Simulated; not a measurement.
# Debugging a calculation of TiSi

Someone meant to compute TiSi with PBE, plane waves and PAW and wrote this input.

```yaml
crystal:
  lattice:
    - [1.816178, -2.117624, 0.0]
    - [1.816178, 2.117624, 0.0]
    - [0.0, 0.0, 3.803934]
  atoms:
    - { symbol: Ti, position: [0.5, 0.5, 0.0] }
    - { symbol: Si, position: [0.0, 0.0, 0.5] }
basis:
  ecutwfc: 420
kpoints:
  mp_grid: { grid: [16, 16, 12] }
hamiltonian:
  xc: pbe
scf:
  occupations: { method: gaussian, width: 0.1 }
  n_extra_bands: 0
output:
  forces: true
  stress: true
  eigenvalues: true
```

Output, shortened:

```text
Error: inconsistent input (scf.n_extra_bands, scf.occupations.method): n_bands = 8 leaves no empty band above the 8 bands per channel that the deck's 16 electrons occupy, and the occupations search for the Fermi level (a smearing at a finite width, or tetrahedra): a level found among occupied bands alone can fill a metal as an insulator …
```

Problem. Which fault does the input hold?
A. A functional's name that the program doesn't know
B. A cutoff meant in rydberg typed as eV
C. Cartesian positions typed as fractional ones
D. No empty bands beside a smearing
E. A key that the program doesn't know

Solution. D. A smearing spreads electrons over states above the Fermi level, and these must be among the bands solved. The cure is more bands.

Mended input, as a difference:

```diff
 scf:
-  n_extra_bands: 0
```

The mended run converges, with a pressure of 0.03 GPa, no gap.